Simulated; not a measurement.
# HfSi2: the cost of one run

Computed with an electronic-structure code (DFT PBE, scalar-relativistic, plane waves, PAW, unless a step's input says otherwise).

4 further runs of the same task are left out: 1 that didn't finish, 3 set aside as unsound or not needed.

### 1 The system as given

Symmetry: Cmcm, No. 63, orthorhombic system. Conventional cell: a = 3.683 Å, b = 14.592 Å, c = 3.660 Å, α = 90.00°, β = 90.00°, γ = 90.00°. Hf (site symmetry m2m) is surrounded by 10 Si at 2.70 to 2.97 Å. Si (site symmetry m2m) has 2 Si at 2.42 Å and 6 Hf at 2.70 to 2.97 Å in its first shell of neighbours. Si (site symmetry m2m) is surrounded by 4 Si at 2.60 Å and 4 Hf at 2.80 Å.

Coordinates:

```cif
data_structure
_symmetry_space_group_name_H-M 'P 1'
_symmetry_Int_Tables_number 1
_cell_length_a 7.3651
_cell_length_b 7.5248
_cell_length_c 8.1937
_cell_angle_alpha 83.686
_cell_angle_beta 63.293
_cell_angle_gamma 75.836
_cell_volume 393.32
loop_
_atom_site_label
_atom_site_type_symbol
_atom_site_fract_x
_atom_site_fract_y
_atom_site_fract_z
_atom_site_occupancy
Hf1 Hf 0.11523 0.78907 0.87500 1
Hf2 Hf 0.86523 0.78907 0.37500 1
Hf3 Hf 0.61523 0.78907 0.87500 1
Hf4 Hf 0.36523 0.78907 0.37500 1
Hf5 Hf 0.63477 0.21093 0.62500 1
Hf6 Hf 0.38477 0.21093 0.12500 1
Hf7 Hf 0.13477 0.21093 0.62500 1
Hf8 Hf 0.88477 0.21093 0.12500 1
Si1 Si 0.28536 0.10856 0.87500 1
Si2 Si 0.03536 0.10856 0.37500 1
Si3 Si 0.78536 0.10856 0.87500 1
Si4 Si 0.53536 0.10856 0.37500 1
Si5 Si 0.46464 0.89144 0.62500 1
Si6 Si 0.21464 0.89144 0.12500 1
Si7 Si 0.96464 0.89144 0.62500 1
Si8 Si 0.71464 0.89144 0.12500 1
Si9 Si 0.43736 0.50056 0.87500 1
Si10 Si 0.18736 0.50056 0.37500 1
Si11 Si 0.93736 0.50056 0.87500 1
Si12 Si 0.68736 0.50056 0.37500 1
Si13 Si 0.31264 0.49944 0.62500 1
Si14 Si 0.06264 0.49944 0.12500 1
Si15 Si 0.81264 0.49944 0.62500 1
Si16 Si 0.56264 0.49944 0.12500 1
```

It is built from the cell relaxed beforehand with the same method (16.39 Å³/atom).

### 2 Reference: the perfect supercell

input.yaml reads:

```yaml
crystal:
  lattice:
    - [-7.3650698506, 0.0, 0.0]
    - [-1.8412674626, -7.2960000292, 0.0]
    - [-3.6825349253, 0.0, 7.3195839806]
  atoms:
    - { symbol: Hf, position: [0.1152313819, 0.7890744725, 0.875] }
    - { symbol: Hf, position: [0.8652313819, 0.7890744725, 0.375] }
    - { symbol: Hf, position: [0.6152313819, 0.7890744725, 0.875] }
    - { symbol: Hf, position: [0.3652313819, 0.7890744725, 0.375] }
    - { symbol: Hf, position: [0.6347686181, 0.2109255275, 0.625] }
    - { symbol: Hf, position: [0.3847686181, 0.2109255275, 0.125] }
    - { symbol: Hf, position: [0.1347686181, 0.2109255275, 0.625] }
    - { symbol: Hf, position: [0.8847686181, 0.2109255275, 0.125] }
    - { symbol: Si, position: [0.2853601348, 0.1085594606, 0.875] }
    - { symbol: Si, position: [0.0353601348, 0.1085594606, 0.375] }
    - { symbol: Si, position: [0.7853601348, 0.1085594606, 0.875] }
    - { symbol: Si, position: [0.5353601348, 0.1085594606, 0.375] }
    - { symbol: Si, position: [0.4646398652, 0.8914405394, 0.625] }
    - { symbol: Si, position: [0.2146398652, 0.8914405394, 0.125] }
    - { symbol: Si, position: [0.9646398652, 0.8914405394, 0.625] }
    - { symbol: Si, position: [0.7146398652, 0.8914405394, 0.125] }
    - { symbol: Si, position: [0.4373590855, 0.5005636581, 0.875] }
    - { symbol: Si, position: [0.1873590855, 0.5005636581, 0.375] }
    - { symbol: Si, position: [0.9373590855, 0.5005636581, 0.875] }
    - { symbol: Si, position: [0.6873590855, 0.5005636581, 0.375] }
    - { symbol: Si, position: [0.3126409145, 0.4994363419, 0.625] }
    - { symbol: Si, position: [0.0626409145, 0.4994363419, 0.125] }
    - { symbol: Si, position: [0.8126409145, 0.4994363419, 0.625] }
    - { symbol: Si, position: [0.5626409145, 0.4994363419, 0.125] }
  symmetry: { detect: false }
basis:
  ecutwfc: 420
kpoints:
  mp_grid: { grid: [4, 2, 4], shift: [0.5, 0.5, 0.5] }
hamiltonian:
  xc: pbe
scf:
  occupations: { method: gaussian, width: 0.1 }
output:
  forces: true
  stress: true
  eigenvalues: true
```

The run is started by

```console
dft run input.yaml --threads 4 --pin off --max-ram 9216MiB --backend cpu --events-out ev --progress --plain --runs-dir out
```

**Question.** How long does this run take on 4 threads of Intel Xeon at 2.50GHz (Skylake/Cascade Lake), shared host, and how much memory does it need?

About 51 s, with a peak of 1.8 GiB.
